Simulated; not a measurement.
A relaxation computed with an electronic-structure code, from input to last step.

```yaml
crystal:
  lattice:
    - [4.627106764, 0.0, 0.0]
    - [0.0, 4.627106764, 0.0]
    - [0.0, 0.0, 6.3171550362]
  atoms:
    - { symbol: Cd, position: [0.5, 0.0, 0.7671412745] }
    - { symbol: Cd, position: [0.0, 0.5, 0.2328587255] }
    - { symbol: Te, position: [0.0, 0.0, 0.5] }
    - { symbol: Se, position: [0.5, 0.5, 0.0] }
basis:
  ecutwfc: 420
kpoints:
  mp_grid: { grid: [8, 8, 6] }
hamiltonian:
  xc: pbe
scf:
  occupations: { method: gaussian, width: 0.02 }
output:
  forces: true
  stress: true
  eigenvalues: true
relax:
  adjacent_minimum: "off"
  f_tol: 0.008
  max_steps: 40
  cell: { stress_tol: 0.015, fix: [a, b, gamma] }
```

```bash
dft run input.yaml --threads 1 --pin off --max-ram 2560MiB --backend cpu --events-out ev --progress --plain --runs-dir out
```

Level of theory: DFT PBE, scalar-relativistic, plane waves, PAW.

Of 5 frames 5 are shown, positions in Å and forces in eV/Å; the SCF threshold varies from step to step. Steps run on the plane waves of an earlier cell, with a Pulay correction in the pressure. The basis is chosen afresh for the last frame, the zero of the energies, and at times for earlier ones too; energy and pressure step there, also at an unchanged geometry.

```xyz
4
Lattice="4.6271 0.0000 0.0000 0.0000 4.6271 0.0000 0.0000 0.0000 6.3172" Properties=species:S:1:pos:R:3:forces:R:3 pbc="T T T" step=1 free_energy_over_end_meV_per_atom=1.09 pressure_GPa=-1.04
Cd    2.3136    0.0000    4.8461    0.0000    0.0000    0.0016
Cd    0.0000    2.3136    1.4710    0.0000    0.0000   -0.0016
Te    0.0000    0.0000    3.1586    0.0000    0.0000    0.0000
Se    2.3136    2.3136    0.0000    0.0000    0.0000    0.0000
4
Lattice="4.6271 0.0000 0.0000 0.0000 4.6271 0.0000 0.0000 0.0000 6.2322" Properties=species:S:1:pos:R:3:forces:R:3 pbc="T T T" step=2 free_energy_over_end_meV_per_atom=-0.07 pressure_GPa=-0.58
Cd    2.3136    0.0000    4.7820    0.0000    0.0000    0.0087
Cd    0.0000    2.3136    1.4502    0.0000    0.0000   -0.0087
Te    0.0000    0.0000    3.1161    0.0000    0.0000    0.0000
Se    2.3136    2.3136    0.0000    0.0000    0.0000    0.0000
4
Lattice="4.6271 0.0000 0.0000 0.0000 4.6271 0.0000 0.0000 0.0000 6.2197" Properties=species:S:1:pos:R:3:forces:R:3 pbc="T T T" step=3 free_energy_over_end_meV_per_atom=-0.10 pressure_GPa=-0.51
Cd    2.3136    0.0000    4.7761    0.0000    0.0000   -0.0119
Cd    0.0000    2.3136    1.4436    0.0000    0.0000    0.0119
Te    0.0000    0.0000    3.1098    0.0000    0.0000    0.0000
Se    2.3136    2.3136    0.0000    0.0000    0.0000    0.0000
4
Lattice="4.6271 0.0000 0.0000 0.0000 4.6271 0.0000 0.0000 0.0000 6.2195" Properties=species:S:1:pos:R:3:forces:R:3 pbc="T T T" step=4 free_energy_over_end_meV_per_atom=-0.11 pressure_GPa=-0.51
Cd    2.3136    0.0000    4.7738    0.0000    0.0000    0.0012
Cd    0.0000    2.3136    1.4457    0.0000    0.0000   -0.0012
Te    0.0000    0.0000    3.1097    0.0000    0.0000    0.0000
Se    2.3136    2.3136    0.0000    0.0000    0.0000    0.0000
4
Lattice="4.6271 0.0000 0.0000 0.0000 4.6271 0.0000 0.0000 0.0000 6.2195" Properties=species:S:1:pos:R:3:forces:R:3 pbc="T T T" step=5 free_energy_over_end_meV_per_atom=0.00 pressure_GPa=-0.51
Cd    2.3136    0.0000    4.7738    0.0000    0.0000    0.0012
Cd    0.0000    2.3136    1.4457    0.0000    0.0000   -0.0012
Te    0.0000    0.0000    3.1097    0.0000    0.0000    0.0000
Se    2.3136    2.3136    0.0000    0.0000    0.0000    0.0000
```

Time: 2.8 min on 1 thread of Arm Neoverse V1, on a shared host, peak memory 0.55 GiB.